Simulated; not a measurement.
**Calculated with an electronic-structure code: Sr2YReO6, settings compared**

input.yaml:

```yaml
crystal:
  lattice:
    - [0.0, 4.136422, 4.136422]
    - [4.136422, 0.0, 4.136422]
    - [4.136422, 4.136422, 0.0]
  atoms:
    - { symbol: Re, position: [0.0, 0.0, 0.0] }
    - { symbol: O, position: [0.75, 0.25, 0.25] }
    - { symbol: O, position: [0.25, 0.75, 0.25] }
    - { symbol: O, position: [0.25, 0.75, 0.75] }
    - { symbol: O, position: [0.75, 0.25, 0.75] }
    - { symbol: O, position: [0.25, 0.25, 0.75] }
    - { symbol: O, position: [0.75, 0.75, 0.25] }
    - { symbol: "Y", position: [0.5, 0.5, 0.5] }
    - { symbol: Sr, position: [0.25, 0.25, 0.25] }
    - { symbol: Sr, position: [0.75, 0.75, 0.75] }
  symmetry: { tolerance: 0.0003 }
kpoints:
  mp_grid: { grid: [4, 4, 4], shift: [0, 0, 0] }
magnetization:
  spin_polarized: false
scf:
  occupations: { method: cold, width: 0.0499 }
hamiltonian:
  pseudopotentials: { kind: paw }
  xc: pbe
basis:
  ecutwfc: 420
output:
  forces: true
  stress: true
  eigenvalues: true
  write_density: true
  write_potential: true
  elf: true
  volumetric_format: npy
```

Launch command:

```bash
dft run input.yaml --threads 1 --pin off --max-ram 2560MiB --backend cpu --events-out ev --progress --plain --runs-dir out
```

Origin of the cell: a database entry, scaled a little.

Output of this run (shortened):

```
SCF iter   1: F=—  HF=-25219.204492 eV  Δρ=1.52e-3  dr2=4.03e-3  defer=9
SCF iter   2: F=—  HF=-25219.207856 eV  S|Δr|=    0.00e0  Δρ=7.07e-4  dr2=9.20e-4  defer=19
SCF iter   3: F=—  HF=-25219.207951 eV  S|Δr|=    0.00e0  Δρ=1.75e-4  dr2=2.75e-5  defer=19
SCF iter   4: F=—  HF=-25219.208091 eV  S|Δr|=    0.00e0  Δρ=6.24e-5  dr2=5.17e-6  defer=19
SCF iter   5: F=—  HF=-25219.208091 eV  S|Δr|=    0.00e0  Δρ=1.05e-5  dr2=1.15e-7  defer=19
SCF iter   6: F=-25219.208091 eV  HF=-25219.208091 eV  S|Δr|=    0.00e0  Δρ=2.05e-6  dr2=6.05e-9
SCF 1 converged in 6 iterations: F = -25219.208091 eV  dr2 = 6.05e-9
SCF converged after 6 iterations
Stability not checked: this state was not tested for a lower state beside it, because cold or Methfessel-Paxton smearing, or corrected tetrahedra, fill the levels in a way that the test cannot read (fill_not_monotonic; […]
Free energy (F): -25219.208091 eV
Harris-Foulkes:  -25219.208091 eV  (|F-HF|=2.38e-9)
Internal energy: -25219.203955 eV  (E = F + TS)
E sigma→0 (E₀):  -25219.206712 eV
Entropy (-TS):   -0.004136 eV (-0.414 meV/atom)
Fermi energy:    11.217500 eV
--- Per-component energies (eV) ---
  E_band       = -437.082497
  E_kinetic    = 2386.985570
  E_local      = -5087.893955  (includes V_loc(G=0)·N_el)
  E_nonlocal   = 789.820154
  E_hartree    = 1679.768894
  E_xc         = -1369.328179
  E_vxc        = -1395.627486  (∫ρ·V_xc dr)
  E_paw        = -17820.368847  (= ΣΔE_a)
  E_vpaw       = -489.920865  (= ΣTr[D̂ρ^β])
  E_aug_tail   = 0.014730  (compensation charges beyond the density's cutoff)
  E_ewald      = -5798.202322
  E_smearing   = -0.004136  (= −TS)
  Σ components = -25219.208091   (vs F -25219.208091, Δ=0.00e0)
--- Forces (eV/Å), atoms counted from 1 ---
  atom   1  Re    -0.000000     0.000000    -0.000000
[… 4 lines left out …]
  atom   6  O      0.000000     0.000000    -4.551145
  atom   7  O      0.000000     0.000000     4.551145
  atom   8  Y      0.000000    -0.000000     0.000000
  atom   9  Sr     0.000000    -0.000000    -0.000000
  atom  10  Sr     0.000000     0.000000     0.000000
  max |Σ_I F_I| component: 1.78e-15 eV/Å
--- Stress (GPa, compression-positive) ---
        0.722446       0.000000       0.000000
       -0.000000       0.722446      -0.000000
       -0.000000       0.000000       0.722446
  P = ⅓ Tr σ = 0.7224 GPa (7.224 kbar)
```

The same input was run again with these changes:

1. `kpoints.mp_grid.grid` [4, 4, 4] → [3, 3, 3]; `scf.eigensolver.kind` default → davidson
2. `crystal.symmetry` { tolerance: 0.0003 } → { detect: false }
3. `basis.ecutwfc` 420 → "44.1 Ry"; `hamiltonian.dispersion` default → d3bjatm
4. `scf.occupations.method` cold → fermi_dirac; `scf.occupations.width` 0.0499 → 0.025; `basis.xc_grid` default → 2

| run | end | SCF iterations | P (GPa) | max force component (eV/Å) | moment (μB) | ΔE(σ→0) (meV/atom) |
| --- | --- | --- | --- | --- | --- | --- |
| base | converged | 6 | 0.72 | 4.551 | – | 0 |
| 1 | converged | 7 | 0.95 | 4.547 | – | 4.90 |
| 2 | converged | 6 | 0.72 | 4.551 | – | 0.00 |
| 3 | converged | 6 | -1.51 | 4.551 | – | – |
| 4 | converged | 6 | 0.72 | 4.551 | – | -0.05 |

Energies are compared only where functional, datasets, charge and starting cell are the same.

Not properties of the system: run 1 (too coarse or loose: `kpoints.mp_grid.grid` = [3, 3, 3]).

Caveats of the base run: no moments, though an odd count or open d shells may carry them; no spin-orbit coupling, though heavy elements are present; the database entry stands far from equilibrium and may be faulty; the k mesh is coarse if the cell is a metal.

Time of the base run: 2.4 s on 1 thread of Intel(R) Xeon(R) 6975P-C (Granite Rapids), with other jobs on the host, peak memory 0.45 GiB, from the program's own first density.
